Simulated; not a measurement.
# A point defect in CaF2: Mn on a Ca site

A defect calculation: Mn on a Ca site in CaF2, supercell of 48 sites, in the charges +1, 0, -1.

Method: DFT PBE, scalar-relativistic, plane waves, PAW.

3 further runs of the same task are left out: 3 set aside as unsound or not needed.

### Step 1. Starting point

It takes space group Fm-3m (No. 225, cubic). The conventional cell has a = 5.512 Å, b = 5.512 Å, c = 5.512 Å, α = 90.00°, β = 90.00°, γ = 90.00°. Around Ca (site symmetry m-3m) lie 8 F at 2.39 Å. F (site symmetry -43m) has 4 Ca at 2.39 Å as nearest neighbours.

As a file:

```
CELL_PARAMETERS angstrom
0.00000 2.75588 2.75588
2.75588 0.00000 2.75588
2.75588 2.75588 0.00000
ATOMIC_POSITIONS crystal
Ca 0.00000 0.00000 0.00000
F 0.75000 0.75000 0.75000
F 0.25000 0.25000 0.25000
```

It goes back to an entry of the Materials Project, which need not be the stable form.

It is the result of an earlier relaxation at this level (volume 13.95 Å³/atom; gap on the mesh: 7.14 eV).

The host's static dielectric tensor, from an earlier linear-response run, has a mean of 8.75.

The perfect supercell (rows 1 -3 1; 1 1 1; -3 1 1 in vectors of this cell) comes from an earlier run at this level (48 atoms, E(σ→0) -55036.9752 eV, gap 7.70 eV on its own mesh).

### Step 2. Setting up the defect

The atom at (0.500, 0.750, 0.750) of the supercell is replaced. The other atoms start on their ideal sites. Its neighbours are 8 F at 2.39 Å.

### Step 3. Charge state 0

input.yaml reads:

```yaml
crystal:
  lattice:
    - [-5.5117621006, 5.5117621006, -5.5117621006]
    - [5.5117621006, 5.5117621006, 5.5117621006]
    - [5.5117621006, -5.5117621006, -5.5117621006]
  atoms:
    - { symbol: Mn, position: [0.5, 0.75, 0.75], spin: 4.0 }
    - { symbol: Ca, position: [0.25, 0.0, 0.75] }
    - { symbol: Ca, position: [0.75, 0.75, 0.5] }
    - { symbol: Ca, position: [0.0, 0.25, 0.75] }
    - { symbol: Ca, position: [0.5, 0.0, 0.5] }
    - { symbol: Ca, position: [0.75, 0.5, 0.75] }
    - { symbol: Ca, position: [0.25, 0.25, 0.5] }
    - { symbol: Ca, position: [0.0, 0.75, 0.25] }
    - { symbol: Ca, position: [0.75, 0.0, 0.25] }
    - { symbol: Ca, position: [0.0, 0.5, 0.5] }
    - { symbol: Ca, position: [0.25, 0.75, 0.0] }
    - { symbol: Ca, position: [0.5, 0.25, 0.25] }
    - { symbol: Ca, position: [0.25, 0.5, 0.25] }
    - { symbol: Ca, position: [0.0, 0.0, 0.0] }
    - { symbol: Ca, position: [0.75, 0.25, 0.0] }
    - { symbol: Ca, position: [0.5, 0.5, 0.0] }
    - { symbol: F, position: [0.25, 0.75, 0.75] }
    - { symbol: F, position: [0.0, 0.0, 0.75] }
    - { symbol: F, position: [0.5, 0.75, 0.5] }
    - { symbol: F, position: [0.75, 0.25, 0.75] }
    - { symbol: F, position: [0.25, 0.0, 0.5] }
    - { symbol: F, position: [0.5, 0.5, 0.75] }
    - { symbol: F, position: [0.0, 0.25, 0.5] }
    - { symbol: F, position: [0.75, 0.75, 0.25] }
    - { symbol: F, position: [0.5, 0.0, 0.25] }
    - { symbol: F, position: [0.75, 0.5, 0.5] }
    - { symbol: F, position: [0.0, 0.75, 0.0] }
    - { symbol: F, position: [0.25, 0.25, 0.25] }
    - { symbol: F, position: [0.0, 0.5, 0.25] }
    - { symbol: F, position: [0.75, 0.0, 0.0] }
    - { symbol: F, position: [0.5, 0.25, 0.0] }
    - { symbol: F, position: [0.25, 0.5, 0.0] }
    - { symbol: F, position: [0.25, 0.25, 0.75] }
    - { symbol: F, position: [0.0, 0.5, 0.75] }
    - { symbol: F, position: [0.5, 0.25, 0.5] }
    - { symbol: F, position: [0.75, 0.75, 0.75] }
    - { symbol: F, position: [0.25, 0.5, 0.5] }
    - { symbol: F, position: [0.5, 0.0, 0.75] }
    - { symbol: F, position: [0.0, 0.75, 0.5] }
    - { symbol: F, position: [0.75, 0.25, 0.25] }
    - { symbol: F, position: [0.5, 0.5, 0.25] }
    - { symbol: F, position: [0.75, 0.0, 0.5] }
    - { symbol: F, position: [0.0, 0.25, 0.0] }
    - { symbol: F, position: [0.25, 0.75, 0.25] }
    - { symbol: F, position: [0.0, 0.0, 0.25] }
    - { symbol: F, position: [0.75, 0.5, 0.0] }
    - { symbol: F, position: [0.5, 0.75, 0.0] }
    - { symbol: F, position: [0.25, 0.0, 0.0] }
  host:
    lattice:
      - [0.0, 2.7558810503, 2.7558810503]
      - [2.7558810503, 0.0, 2.7558810503]
      - [2.7558810503, 2.7558810503, 0.0]
    atoms:
      - { symbol: Ca, position: [0.0, 0.0, 0.0] }
      - { symbol: F, position: [0.75, 0.75, 0.75] }
      - { symbol: F, position: [0.25, 0.25, 0.25] }
basis:
  ecutwfc: 420
  xc_grid: 2
kpoints:
  mp_grid: { grid: [2, 2, 2], shift: [0.5, 0.5, 0.5] }
hamiltonian:
  xc: pbe
scf:
  occupations: { method: gaussian, width: 0.01 }
output:
  forces: true
  stress: false
  eigenvalues: true
  populations: true
  charged_corrections:
    defect_position: [0.5, 0.75, 0.75]
    epsilon: [[8.7475, 0.0, 0.0], [0.0, 8.7475, 0.0], [0.0, 0.0, 8.7475]]
  write_density: true
  write_potential: true
  elf: true
  volumetric_format: npy
magnetization:
  spin_polarized: true
relax:
  adjacent_minimum: "off"
  f_tol: 0.025
  max_steps: 45
```

The run is started by

```console
$ dft run input.yaml --threads 4 --pin off --max-ram 6144MiB --backend cpu --events-out ev --progress --plain --runs-dir out
```

What it wrote, shortened:

```text
Warning: RAYON_NUM_THREADS=4 ignored (pool sized by the plan → 4); use --threads N
[...]
Pseudopotentials: kind: paw
Pseudopotential: Mn, paw, valence charge 15, recommended cutoff 420 eV (normal), Mn.paw
Pseudopotential: Ca, paw, valence charge 10, recommended cutoff 420 eV (normal), Ca.paw
Pseudopotential: F, paw, valence charge 7, recommended cutoff 420 eV (normal), F.paw
Functional definition: PBE
[...]
Crystal: 48 atoms, lattice volume = 669.779 Å³
Basis set: ecut = 420 eV, 13067 PW (Γ), exchange–correlation on 128×128×128 points (8 copies of the dense FFT grid, shifted against one another)
Bands: 245, of which v1, the nominal top of the filled ones, is band 195 counted from 1 (194 counted from 0)
[...]
relax step   1: F+E_penalty+E_count = -57113.75452189 eV  Δ(F+E_penalty+E_count) = +0.000e0 eV  max|allowed force component| = 2.260e-1 eV/Å  Δτ_max = 0.0000 Å  (11 SCF iters, dr2 threshold 1.56e-5 eV, accepted)
[...]
relax step   2: F+E_penalty+E_count = -57113.85072712 eV  Δ(F+E_penalty+E_count) = -9.621e-2 eV  max|allowed force component| = 5.989e-2 eV/Å  Δτ_max = 0.0678 Å  (7 SCF iters, dr2 threshold 3.19e-6 eV, accepted)
[...]
spin=Collinear: Resta preconditioning applied to the charge; magnetization (m = ρ↑ − ρ↓) channel mixes plain (no charge-response kernel on spin).
[...]
SCF iter   6: F=-57113.857684 eV  HF=-57113.857684 eV  |F-HF|=4.38e-8  |Δ(HF+E_count)|=   1.06e-7  Δρ=1.37e-6 (↑1.37e-6 ↓1.17e-6)  dr2=6.20e-8  dr2_m=8.04e-10  M=5.000 μB ∫|m|=5.020 μB  ethr=2.57e-11  ⟨swp⟩=12.5  Hψ=7395  notcnv=0
[...]
```

### Step 4. More of the same log: Mn on a Ca site (a), charge +0, atoms relaxed at the host's cell

The log, continued, shortened:

```text
relax step   3: F+E_penalty+E_count = -57113.85768437 eV  Δ(F+E_penalty+E_count) = -6.957e-3 eV  max|allowed force component| = 3.130e-2 eV/Å  Δτ_max = 0.0110 Å  (6 SCF iters, accepted)
[...]
relax step   4: F+E_penalty+E_count = -57113.85896583 eV  Δ(F+E_penalty+E_count) = -1.281e-3 eV  max|allowed force component| = 2.967e-3 eV/Å  Δτ_max = 0.0027 Å  (6 SCF iters, accepted)
SCF converged after 6 iterations
[...]
  atom   1  Mn     0.00000000    -0.00000000    -0.00000000
  atom   2  Ca    -0.00296698    -0.00000000    -0.00296698
  atom   3  Ca     0.00296698    -0.00296698     0.00000000
  atom   4  Ca     0.00000000    -0.00000000     0.00000000
  atom   5  Ca    -0.00000000    -0.00296698    -0.00296698
  atom   6  Ca     0.00296698    -0.00000000     0.00296698
  atom   7  Ca     0.00296698     0.00296698    -0.00000000
  atom   8  Ca     0.00000000    -0.00000000     0.00000000
[...]
--- Band table (eV) ---
[...]
```

### Step 5. More of the same log: Mn on a Ca site (a), charge +0, atoms relaxed at the host's cell

The log, continued, shortened:

```text
[...]
--- Relaxed structure (4 steps of the walk, 4 accepted, 0 SCFs on fresh bases) ---
  F+E_penalty+E_count = -57113.85896583 eV   max|allowed force component| = 2.967e-3 eV/Å
  atoms:
    - { symbol: Mn, position: [0.5, 0.75, 0.75] }
    - { symbol: Ca, position: [0.25123651932552893, -0.0012365193255289564, 0.75] }
    - { symbol: Ca, position: [0.748763480674471, 0.75, 0.501236519325529] }
    - { symbol: Ca, position: [0.0, 0.25, 0.75] }
[...]
    - { symbol: F, position: [0.2495888633882159, -0.0008620434840206637, -0.0008620434840206637] }
--- Löwdin populations: 48 sites ---
  site symbol       q [e]    m [muB]
     0     Mn     13.5798     4.7826
     1     Ca      8.2599     0.0001
     2     Ca      8.2599     0.0001
     3     Ca      8.2591    -0.0000
     4     Ca      8.2599     0.0001
     5     Ca      8.2599     0.0001
     6     Ca      8.2599     0.0001
     7     Ca      8.2591    -0.0000
     8     Ca      8.2599     0.0001
```

### Step 6. The log goes on: Mn on a Ca site (a), charge +0, atoms relaxed at the host's cell

Output, continued, shortened:

```text
     9     Ca      8.2599     0.0001
    10     Ca      8.2599     0.0001
    11     Ca      8.2591    -0.0000
    12     Ca      8.2599     0.0001
    13     Ca      8.2599     0.0001
    14     Ca      8.2599     0.0001
    15     Ca      8.2599     0.0001
    16      F      7.7406     0.0241
    17      F      7.7689     0.0001
    18      F      7.7406     0.0241
    19      F      7.7689     0.0001
    20      F      7.7689     0.0001
[...]
    35      F      7.7406     0.0241
    36      F      7.7406     0.0241
    37      F      7.7406     0.0241
    38      F      7.7689     0.0001
    39      F      7.7689     0.0001
    40      F      7.7689     0.0001
    41      F      7.7689     0.0001
    42      F      7.7689     0.0001
    43      F      7.7689     0.0001
    44      F      7.7689     0.0001
    45      F      7.7689     0.0001
    46      F      7.7406     0.0241
    47      F      7.7689     0.0001
  spilling = 0.008086 (of n_electrons = 389.000000)
```

Run time: 86 s. Hardware: 4 threads of Arm Neoverse V2, shared host; peak memory 2.6 GiB.

Relaxation path:

```csv
step,energy from step 1 (eV/cell),largest force component (eV/Å)
1,0.0000,0.2260
2,-0.0962,0.0599
3,-0.1032,0.0313
4,-0.1044,0.0030
```

Step 1 is the start.

The largest move, 0.06 Å, is shared by several atoms, F47 among them.

Total moment 5.00 μB. The largest moments inside atomic spheres (μB): Mn1 (4.40).

For the maps the cell is shifted so that the defect's site lies at its middle.

Density in a lattice plane of the grid's cell (edges 9.55 and 9.55 Å, at 0.500 of the third edge), which holds Mn and Ca and F.

Ten even steps from ' ' (0.01 e/Å³) to '@' (28.78 e/Å³):
```
..        ....                    ....        ..
                                                
                                                
....        ....        ..                      
==::      ..::..      ..==::                  ::
..        ....        ..::                    ..
                                                
                                                
            ....        --::        ....        
          ..==::      ==@@==      ::==..        
          ....        ::--        ....          
                                                
                                                
....                    ::..        ....        
==::                  ::==..      ..::..      ::
..                      ..        ....        ..
                                                
                                                
....        ....                    ....        
::..      ::==::                  ::==::      ..
```
Columns run along the first of these edges and rows up along the second, over one cell in 24 and 20 even steps from the bottom left corner. Atoms in the plane (fractional): Mn at (0.50, 0.50), Ca at (0.75, 0.25), Ca at (0.00, 0.00), Ca at (0.25, 0.75), F at (0.26, 0.50), F at (0.50, 0.26), F at (0.75, 1.00), F at (1.00, 0.75), F at (0.74, 0.50), F at (0.00, 0.25), F at (0.25, 0.00), F at (0.50, 0.74).

ELF in the same plane.

Values, 12 rows by 12 columns:
```
0.76 0.03 0.58 0.73 0.06 0.01 0.03 0.02 0.60 0.74 0.06 0.65
0.71 0.58 0.03 0.73 0.65 0.04 0.69 0.53 0.02 0.04 0.01 0.06
0.40 0.73 0.73 0.73 0.78 0.69 0.41 0.75 0.03 0.00 0.04 0.74
0.75 0.06 0.65 0.78 0.03 0.60 0.77 0.11 0.01 0.03 0.02 0.60
0.04 0.01 0.04 0.69 0.60 0.05 0.30 0.21 0.11 0.75 0.53 0.02
0.00 0.03 0.69 0.41 0.77 0.30 0.89 0.30 0.77 0.41 0.69 0.03
0.04 0.02 0.53 0.75 0.11 0.21 0.30 0.05 0.60 0.69 0.04 0.01
0.75 0.60 0.02 0.03 0.01 0.11 0.77 0.60 0.03 0.78 0.65 0.06
0.40 0.74 0.04 0.00 0.03 0.75 0.41 0.69 0.78 0.73 0.73 0.73
0.71 0.06 0.01 0.04 0.02 0.53 0.69 0.04 0.65 0.73 0.03 0.58
0.76 0.65 0.06 0.74 0.60 0.02 0.03 0.01 0.06 0.73 0.58 0.03
0.73 0.76 0.71 0.40 0.75 0.04 0.00 0.04 0.75 0.40 0.71 0.76
```
Columns run along the first of these edges and rows up along the second, over one cell in 12 and 12 even steps from the bottom left corner. Atoms in the plane (fractional): Mn at (0.50, 0.50), Ca at (0.75, 0.25), Ca at (0.00, 0.00), Ca at (0.25, 0.75), F at (0.26, 0.50), F at (0.50, 0.26), F at (0.75, 1.00), F at (1.00, 0.75), F at (0.74, 0.50), F at (0.00, 0.25), F at (0.25, 0.00), F at (0.50, 0.74).

Both are smooth fields of the valence electrons: close to the nuclei they are not physical.

Spin density (up less down) in a lattice plane of the grid's cell (edges 9.55 and 9.55 Å, at 0.500 of the third edge), which holds Mn and Ca and F.

Ten even steps from ' ' (0.00 e/Å³) to '@' (9.75 e/Å³):
```
                                                
                                                
                                                
                                                
                                                
                                                
                                                
                                                
                        ::::                    
                      --@@--                    
                      ::::                      
                                                
                                                
                                                
                                                
                                                
                                                
                                                
                                                
                                                
```
Columns run along the first of these edges and rows up along the second, over one cell in 24 and 20 even steps from the bottom left corner. Atoms in the plane (fractional): Mn at (0.50, 0.50), Ca at (0.75, 0.25), Ca at (0.00, 0.00), Ca at (0.25, 0.75), F at (0.26, 0.50), F at (0.50, 0.26), F at (0.75, 1.00), F at (1.00, 0.75), F at (0.74, 0.50), F at (0.00, 0.25), F at (0.25, 0.00), F at (0.50, 0.74).

Outside the cores ELF peaks at 0.83 in the shell around F, 0.6 Å from F.

### Step 7. Charge 0 again, with another moment

From the relaxed positions the run starts again with a total moment of 1 μB; the lower of the two states is kept.

input.yaml reads:

```yaml
crystal:
  lattice:
    - [-5.5117621006, 5.5117621006, -5.5117621006]
    - [5.5117621006, 5.5117621006, 5.5117621006]
    - [5.5117621006, -5.5117621006, -5.5117621006]
  atoms:
    - { symbol: Mn, position: [0.5, 0.75, 0.75], spin: 1.0 }
    - { symbol: Ca, position: [0.2512365193, -0.0012365193, 0.75] }
    - { symbol: Ca, position: [0.7487634807, 0.75, 0.5012365193] }
    - { symbol: Ca, position: [0.0, 0.25, 0.75] }
    - { symbol: Ca, position: [0.5, -0.0012365193, 0.5012365193] }
    - { symbol: Ca, position: [0.7487634807, 0.5012365193, 0.75] }
    - { symbol: Ca, position: [0.2512365193, 0.2524730387, 0.5012365193] }
    - { symbol: Ca, position: [0.0, 0.75, 0.25] }
    - { symbol: Ca, position: [0.7487634807, -0.0012365193, 0.2475269613] }
    - { symbol: Ca, position: [0.0024730387, 0.5012365193, 0.5012365193] }
    - { symbol: Ca, position: [0.2512365193, 0.75, -0.0012365193] }
    - { symbol: Ca, position: [0.5, 0.25, 0.25] }
    - { symbol: Ca, position: [0.2512365193, 0.5012365193, 0.2524730387] }
    - { symbol: Ca, position: [-0.0024730387, -0.0012365193, -0.0012365193] }
    - { symbol: Ca, position: [0.7487634807, 0.2475269613, -0.0012365193] }
    - { symbol: Ca, position: [0.5, 0.5012365193, -0.0012365193] }
    - { symbol: F, position: [0.2565099407, 0.75, 0.75] }
    - { symbol: F, position: [-0.0004509069, -0.0008620435, 0.75] }
    - { symbol: F, position: [0.5, 0.75, 0.5065099407] }
    - { symbol: F, position: [0.7491379565, 0.2495490931, 0.75] }
    - { symbol: F, position: [0.2508620435, 0.0004111366, 0.5008620435] }
    - { symbol: F, position: [0.5, 0.5065099407, 0.75] }
    - { symbol: F, position: [0.0004509069, 0.2504509069, 0.4995888634] }
    - { symbol: F, position: [0.7491379565, 0.75, 0.2495490931] }
    - { symbol: F, position: [0.5, -0.0008620435, 0.2495490931] }
    - { symbol: F, position: [0.7504111366, 0.5008620435, 0.5008620435] }
    - { symbol: F, position: [-0.0004509069, 0.75, -0.0008620435] }
    - { symbol: F, position: [0.2495888634, 0.2504509069, 0.2504509069] }
    - { symbol: F, position: [0.0004509069, 0.4995888634, 0.2504509069] }
    - { symbol: F, position: [0.7434900593, -0.0065099407, -0.0065099407] }
    - { symbol: F, position: [0.5, 0.2495490931, -0.0008620435] }
    - { symbol: F, position: [0.2508620435, 0.5008620435, 0.0004111366] }
    - { symbol: F, position: [0.2508620435, 0.2504509069, 0.75] }
    - { symbol: F, position: [0.0004509069, 0.5008620435, 0.75] }
    - { symbol: F, position: [0.5, 0.2504509069, 0.5008620435] }
    - { symbol: F, position: [0.7434900593, 0.75, 0.75] }
    - { symbol: F, position: [0.2565099407, 0.5065099407, 0.5065099407] }
    - { symbol: F, position: [0.5, -0.0065099407, 0.75] }
    - { symbol: F, position: [0.0004509069, 0.75, 0.5008620435] }
    - { symbol: F, position: [0.7504111366, 0.2495490931, 0.2495490931] }
    - { symbol: F, position: [0.5, 0.5008620435, 0.2504509069] }
    - { symbol: F, position: [0.7491379565, -0.0008620435, 0.4995888634] }
    - { symbol: F, position: [-0.0004509069, 0.2495490931, 0.0004111366] }
    - { symbol: F, position: [0.2508620435, 0.75, 0.2504509069] }
    - { symbol: F, position: [-0.0004509069, 0.0004111366, 0.2495490931] }
    - { symbol: F, position: [0.7491379565, 0.4995888634, -0.0008620435] }
    - { symbol: F, position: [0.5, 0.75, -0.0065099407] }
    - { symbol: F, position: [0.2495888634, -0.0008620435, -0.0008620435] }
  host:
    lattice:
      - [0.0, 2.7558810503, 2.7558810503]
      - [2.7558810503, 0.0, 2.7558810503]
      - [2.7558810503, 2.7558810503, 0.0]
    atoms:
      - { symbol: Ca, position: [0.0, 0.0, 0.0] }
      - { symbol: F, position: [0.75, 0.75, 0.75] }
      - { symbol: F, position: [0.25, 0.25, 0.25] }
basis:
  ecutwfc: 420
  xc_grid: 2
kpoints:
  mp_grid: { grid: [2, 2, 2], shift: [0.5, 0.5, 0.5] }
hamiltonian:
  xc: pbe
scf:
  occupations: { method: gaussian, width: 0.01 }
output:
  forces: true
  stress: false
  eigenvalues: true
  populations: true
  charged_corrections:
    defect_position: [0.5, 0.75, 0.75]
    epsilon: [[8.7475, 0.0, 0.0], [0.0, 8.7475, 0.0], [0.0, 0.0, 8.7475]]
magnetization:
  spin_polarized: true
relax:
  adjacent_minimum: "off"
  f_tol: 0.025
  max_steps: 45
```

The run is started by

```console
$ dft run input.yaml --threads 4 --pin off --max-ram 6144MiB --backend cpu --events-out ev --progress --plain --runs-dir out
```

What it wrote, shortened:

```text
Warning: RAYON_NUM_THREADS=4 ignored (pool sized by the plan → 4); use --threads N
[...]
[... 5 set-up lines as earlier in the session ...]
[...]
Crystal: 48 atoms, lattice volume = 669.779 Å³
[...]
relax step   2: F+E_penalty+E_count = -57113.85896580 eV  Δ(F+E_penalty+E_count) = -5.001e-7 eV  max|allowed force component| = 2.970e-3 eV/Å  Δτ_max = 0.0000 Å  (3 SCF iters, accepted)
SCF converged after 3 iterations
Magnetization: 5.0000 μB (197.0000 up, 192.0000 down)
Absolute magnetization: 5.0200 μB (∫|ρ↑−ρ↓|, with the PAW one-centre terms)
Spin contamination: 0.0040 ħ² per cell (⟨S²⟩ above its minimum at these occupations)
```

### Step 8. The log goes on: Mn on a Ca site (a), charge +0, atoms relaxed at the host's cell, started again with a moment of 1 muB

Output, continued, shortened:

```text
[...]
Free energy (F): -57113.858966 eV
[...]
E sigma→0 (E₀):  -57113.858966 eV
Fermi energy:    7.095230 eV
[...]
--- Forces (eV/Å), atoms counted from 1 ---
  atom   1  Mn     0.00000000    -0.00000000     0.00000000
  atom   2  Ca    -0.00297015     0.00000000    -0.00297015
  atom   3  Ca     0.00297015    -0.00297015     0.00000000
  atom   4  Ca     0.00000000    -0.00000000     0.00000000
  atom   5  Ca    -0.00000000    -0.00297015    -0.00297015
  atom   6  Ca     0.00297015    -0.00000000     0.00297015
  atom   7  Ca     0.00297015     0.00297015    -0.00000000
  atom   8  Ca     0.00000000    -0.00000000    -0.00000000
[...]
--- Band table (eV) ---
[...]
```

### Step 9. The log goes on: Mn on a Ca site (a), charge +0, atoms relaxed at the host's cell, started again with a moment of 1 muB

The log, continued, shortened:

```text
[...]
--- Relaxed structure (2 steps of the walk, 2 accepted, 0 SCFs on fresh bases) ---
  F+E_penalty+E_count = -57113.85896580 eV   max|allowed force component| = 2.970e-3 eV/Å
  atoms:
    - { symbol: Mn, position: [0.5, 0.75, 0.75] }
    - { symbol: Ca, position: [0.2512365193249999, -0.0012365193249999906, 0.7499999999999999] }
    - { symbol: Ca, position: [0.7487634806749999, 0.7499999999999998, 0.501236519325] }
[...]
    35      F      7.7406     0.0241
    36      F      7.7406     0.0241
    37      F      7.7406     0.0241
    38      F      7.7689     0.0001
    39      F      7.7689     0.0001
    40      F      7.7689     0.0001
    41      F      7.7689     0.0001
    42      F      7.7689     0.0001
    43      F      7.7689     0.0001
    44      F      7.7689     0.0001
    45      F      7.7689     0.0001
    46      F      7.7406     0.0241
    47      F      7.7689     0.0001
  spilling = 0.008086 (of n_electrons = 389.000000)
```

Wall time 45 s (4 threads of Arm Neoverse V2, shared host); peak memory 2.5 GiB.

Relaxation path:

```
step  energy from step 1 (eV/cell)  largest force component (eV/Å)
   1                        0.0000                          0.0029
   2                        0.0000                          0.0030
```

Step 1 is the start. Step 2 solves the same geometry again.

Total moment 5.00 μB. The largest moments inside atomic spheres (μB): Mn1 (4.40).

Both starts end within 3 meV of each other, with 5.00 and 5.00 μB.

(Part 1 of 4 ends here.)
